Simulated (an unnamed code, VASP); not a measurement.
# SiO2: VASP beside the unnamed code

The input INCAR:

```
SYSTEM = SiO2
ALGO = Normal
EDIFF = 1E-6
EDIFFG = -0.01
ENCUT = 600
GGA = PE
IBRION = 2
ISIF = 3
ISMEAR = -1
LASPH = .TRUE.
LCHARG = .FALSE.
LREAL = .FALSE.
LWAVE = .FALSE.
NELM = 60
NSW = 40
PREC = Accurate
PSTRESS = 0
SIGMA = 0.05
```

Contents of KPOINTS:

```
k-points
0
G
  5 5 4
  0 0 0
```

POSCAR

```
SiO2
1.0
    4.9165578074      0.0000000000      0.0000000000
   -2.4582789037      4.2578639604      0.0000000000
    0.0000000000      0.0000000000      5.4316252501
Si O
3 6
Direct
    0.4687982300      0.0000000000      0.6666666667
    0.5312017700      0.5312017700      0.0000000000
    0.0000000000      0.4687982300      0.3333333333
    0.7314397900      0.1445383600      0.4521804000
    0.8554616400      0.5869014300      0.1188470667
    0.4130985700      0.2685602100      0.7855137333
    0.2685602100      0.4130985700      0.2144862667
    0.5869014300      0.8554616400      0.8811529333
    0.1445383600      0.7314397900      0.5478196000
```

The input input.yaml:

```yaml
crystal:
  lattice:
    - [4.9165578074, 0.0, 0.0]
    - [-2.4582789037, 4.2578639604, 0.0]
    - [0.0, 0.0, 5.4316252501]
  atoms:
    - { symbol: Si, position: [0.46879823, 0.0, 0.6666666667] }
    - { symbol: Si, position: [0.53120177, 0.53120177, 0.0] }
    - { symbol: Si, position: [0.0, 0.46879823, 0.3333333333] }
    - { symbol: O, position: [0.73143979, 0.14453836, 0.4521804] }
    - { symbol: O, position: [0.85546164, 0.58690143, 0.1188470667] }
    - { symbol: O, position: [0.41309857, 0.26856021, 0.7855137333] }
    - { symbol: O, position: [0.26856021, 0.41309857, 0.2144862667] }
    - { symbol: O, position: [0.58690143, 0.85546164, 0.8811529333] }
    - { symbol: O, position: [0.14453836, 0.73143979, 0.5478196] }
hamiltonian:
  xc: pbe
  pseudopotentials: { kind: paw }
kpoints:
  mp_grid: { grid: [5, 5, 4] }
scf:
  occupations: { method: fermi_dirac, width: 0.05 }
output:
  forces: true
  stress: true
  eigenvalues: true
relax:
  f_tol: 0.01
  max_steps: 40
  cell: { stress_tol: 0.05 }
```

The cell comes from a database or a generator and needn't be the stable form of this composition.

Alike in both runs: task relaxation of cell and atoms; functional PBE; k mesh 5 × 5 × 4; occupations fermi-dirac, width 0.05 eV; no spin polarisation.

|  | VASP | unnamed code |
| --- | --- | --- |
| version | VASP 6.6.1 | unnamed code |
| potentials or method | VASP PAW PBE potentials, release 64 (Si, O) | unnamed-code PAW |
| plane-wave cutoff (eV) | 600 | 420 |
| valence electrons in the cell | 48 | 48 |

|  | VASP | unnamed code | unnamed code less VASP |
| --- | --- | --- | --- |
| gap on the k mesh at the Fermi level, each at its own relaxed structure (eV) | 5.69 | 5.69 | -0.003 |
| relaxed volume (Å³/atom) | 13.36 | 13.36 | -0.004 |
| relaxed cell length with the largest relative difference (Å) | 5.020 | 5.020 | -0.0004 |
| energy change over the relaxation (meV/atom) | -7 | -8 | -0.4 |

Caveats: an odd mesh through Γ misses points on the zone boundary, where band edges often lie (VASP); odd divisions of the mesh miss points on the zone boundary, where band edges often lie, so the gap on the mesh can be too wide (unnamed code); the plane-wave basis is chosen anew once the cell has moved, so the energies of steps on either side of that aren't comparable (unnamed code); the pressure holds a Pulay correction of +0.6 GPa for the finite cutoff (unnamed code).

Run times:

- unnamed code: 12 s of wall time on 4 threads of an Intel Xeon at 2.6 GHz (Ice Lake), started by `dft run input.yaml --threads 4 --pin off --max-ram 11264MiB --backend cpu --events-out ev --progress --plain --runs-dir out`.

Each run was timed once on a host shared with other jobs, which can slow it. The unnamed code's time covers its whole relaxation, of 10 steps. The unnamed code was a development build. These times show the scale of the cost.
